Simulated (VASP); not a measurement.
The system is NbW.

```
W Nb
1.0
     1.61743   -2.27363    0.00000
     1.61743    2.27363    0.00000
     0.00000    0.00000    4.59849
W Nb
1 1
Direct
  0.50000 0.50000 0.50000
  0.00000 0.00000 0.00000
```

The cell comes from a database or a generator and needn't be the stable form of this composition.

```yaml
Program: VASP 6.6.1
Task: single point
Functional: PBEsol
Potentials_or_basis: VASP PAW PBE potentials, release 64 (W_sv, Nb_sv)
Cutoff: 520 eV
k_mesh: 10 × 10 × 6
Occupations: fermi-dirac, width 0.05 eV
Spin: no spin polarisation
```

On this cell: pressure -6.7 GPa; largest force under 0.003 eV/Å; band gap on the k mesh none (metal or under the smearing width).

The same run follows on a disturbed copy (atoms moved at random, drawn with an rms of 0.05 Å):

```xyz
2
Lattice="1.6174 -2.2736 0.0000 1.6174 2.2736 0.0000 0.0000 0.0000 4.5985" Properties=species:S:1:pos:R:3 pbc="T T T"
W     1.6121    0.0307    2.3159
Nb    0.0194    0.0388    0.0143
```

Task: What does the disturbed cell give?

Result: The energy (extrapolated to zero smearing) moves by +1.2 meV/atom; pressure -6.7 GPa; largest force 0.189 eV/Å; band gap on the k mesh none (metal or under the smearing width).

Forces on the atoms (eV/Å):
```
W    0.180  0.050 -0.025
Nb  -0.180 -0.050  0.025
```

Stress tensor (GPa, compression positive):
```
-7.00 -0.01  0.00
-0.01 -6.55  0.00
 0.00  0.00 -6.62
```

Caveats: the PAW data sets were made with another functional, which shifts forces and pressure a little.

Of two timed runs behind this (PBEsol single point; inputs of 2 atoms), the shorter took 40 s of wall time and the longer 2.1 min, on one MPI rank of Intel Xeon Platinum 8488C (Sapphire Rapids). Launch command: `mpirun -np 1 vasp_std > vasp.out`. The hosts were shared with other jobs.
